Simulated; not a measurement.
Structure: an 8-atom cell of MgSiP₂ started from a crystallographic database, at its r2SCAN minimum. The symmetry is I-42d (No. 122, tetragonal); conventional cell a = 5.720 Å, c = 10.201 Å, 20.86 Å³ an atom. Around Mg lie 4 P at 2.54 Å; around Si lie 4 P at 2.25 Å; around P lie 2 Si at 2.25 Å and 2 Mg at 2.54 Å.

```
Mg Si P
1.0
    -2.85992    2.85992    5.10046
     2.85992   -2.85992    5.10046
     2.85992    2.85992   -5.10046
Mg Si P
2 2 4
Cartesian
  0.0000 0.0000 5.1005
  2.8599 0.0000 2.5502
  0.0000 0.0000 0.0000
  0.0000 2.8599 2.5502
  1.1858 1.4300 1.2751
  1.4300 4.5340 -1.2751
  1.6741 1.4300 6.3756
  1.4300 -1.6741 3.8253
```

The questions ask for values computed with an electronic-structure code on this geometry. (Simulation; spin polarisation is off.)

(1) Is there a gap with r2SCAN, and of what kind?

(2) What does PBE give for the gap (6×6×6 mesh)?

(3) What does HSE06 give for the gap (4×4×4 mesh)?

(4) How does the gap change from r2SCAN to PBE0 (4×4×4)?

(5) How do these values compare with experiment?

Answers

(1) r2SCAN gives a direct gap of 1.62 eV at Γ.

(2) The PBE gap is direct at Γ: 1.35 eV. The gap differs by -0.27 eV from r2SCAN's.

(3) With HSE06 the gap is 2.00 eV and direct, at Γ. The gap differs by +0.38 eV from r2SCAN's.

(4) PBE0 gives a direct gap of 2.67 eV at Γ. The gap differs by +1.05 eV from r2SCAN's.

(5)
Calculation and measurement side by side:
- Gap, measured 2.34 eV (optical): r2SCAN 1.62 (-0.72), PBE 1.35 (-0.99), HSE06 2.00 (-0.34), PBE0 2.67 (+0.33) eV. Source: 2.34 eV (optical gap from short-wave transmission cut-off at 0.53 um; UV-vis-NIR transmittance; Gap taken from the short-wave transmission cut-off of a 0.5 mm thick wafer, not from an absorption fit; may underestimate the gap; “Uncovering a Vital Band Gap Mechanism of Pnictides”, 2022, pmc:9109059).
Measured gaps include zero-point and thermal shifts, optical ones also the exciton binding, and spin-orbit coupling, which these levels lack. Reports marked as nanostructured, strained, doped, implanted or mixed samples, and transport gaps, were set aside.

The meshes of the hybrids are coarse, so their gaps aren't converged to the digits shown.

Wall times with 8 atoms in the input: PBE band structure, 15 s on 2 threads; r2SCAN single point, 16 s on 2 threads; PBE0 single point, 31 s on one NVIDIA H100 GPU, with 2 threads; r2SCAN relaxation, 39 s on 2 threads; PBE relaxation, 49 s on 2 threads; HSE06 single point, 54 s on one NVIDIA H100 GPU, with 2 threads. They ran on 2 threads of AMD EPYC 7R13 (Zen 3), plus one NVIDIA H100 GPU for 2 of the runs. This isn't a like-for-like benchmark. The hosts were shared with other jobs. The program was a development build.
